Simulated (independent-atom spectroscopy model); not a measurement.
## Simulated characterisation of KErS₂

Density 4.462 g/cm³ (from a cell in the Crystallography Open Database); formula mass 271 g/mol; mass fractions K 14.5 %, Er 61.8 %, S 23.7 %.

**Photon attenuation.** Calculated by the mixture rule from the Elam, Ravel and Sieber tables (narrow beam).

```
hν (keV)  μ/ρ (cm²/g)  half-value layer (mm)  photo (%)  coherent (%)  incoherent (%)
    2.49         1993               0.000779       99.7           0.3             0.0
    2.99         1303                0.00119       99.5           0.5             0.0
      10        216.8                0.00717       98.7           1.3             0.0
   17.48        50.45                 0.0308       96.9           2.9             0.2
    29.7        12.32                  0.126       93.2           5.9             0.9
      30        12.00                  0.129       93.1           6.0             0.9
      40        5.598                  0.278       89.5           8.4             2.1
   122.1        1.408                   1.10       86.6           5.3             8.2
     150       0.8533                   1.82       81.0           6.0            13.0
     200       0.4466                   3.48       70.1           6.8            23.1
```

**Electron mean free paths.** Computed with TPP-2M (inelastic) and free-atom Dirac partial waves (elastic, transport); the effective attenuation length for overlayers is L = λ(1 − 0.738 ω) with albedo ω = λ/(λ + λ_tr). The TPP-2M gap parameter is set to 0, which shortens the paths if the solid is an insulator. Both formulas are extrapolated above 2 keV.

TPP-2M valence count per formula unit: 22; free-electron plasmon energy 17.3 eV.

| energy (eV) | inelastic λ (nm) | elastic (nm) | transport (nm) | albedo | attenuation length (nm) |
| --- | --- | --- | --- | --- | --- |
| 137 | 0.588 | 0.427 | 1.42 | 0.292 | 0.461 |
| 991 | 2.14 | 1.30 | 8.32 | 0.205 | 1.82 |
| 1000 | 2.16 | 1.31 | 8.40 | 0.204 | 1.83 |
| 1200 | 2.48 | 1.46 | 10.5 | 0.192 | 2.13 |
| 1400 | 2.80 | 1.60 | 12.6 | 0.182 | 2.42 |
| 3000 | 5.16 | 2.60 | 34.1 | 0.132 | 4.66 |
| 5000 | 7.88 | 3.67 | 70.4 | 0.101 | 7.29 |
| 10000 | 14.1 | 5.99 | 198 | 0.067 | 13.4 |

**X-ray optical constants.** Computed refractive index n = 1 − δ + iβ (Henke tables, independent atoms, no near-edge structure). The attenuation length counts photoabsorption alone, and no critical angle is given where β exceeds 0.3 δ.

```
hν (eV)          δ          β  attenuation length (μm)  critical angle (°)
  183.3  6.195e-03  8.753e-03                   0.0615                   –
    462  2.437e-03  1.364e-03                    0.157                   –
 1486.7  2.461e-04  1.290e-04                    0.514                   –
   1740  2.107e-04  7.497e-05                    0.756                   –
   4090  4.680e-05  7.725e-06                     3.12               0.554
 5414.7  2.698e-05  2.823e-06                     6.45               0.421
12398.4  5.268e-06  4.400e-07                     18.1               0.186
17479.3  2.675e-06  1.255e-07                     45.0               0.133
  21400  1.782e-06  5.893e-08                     78.2               0.108
  27400  1.084e-06  2.321e-08                      155              0.0843
```

The total electron density is 1.18 per Å³.
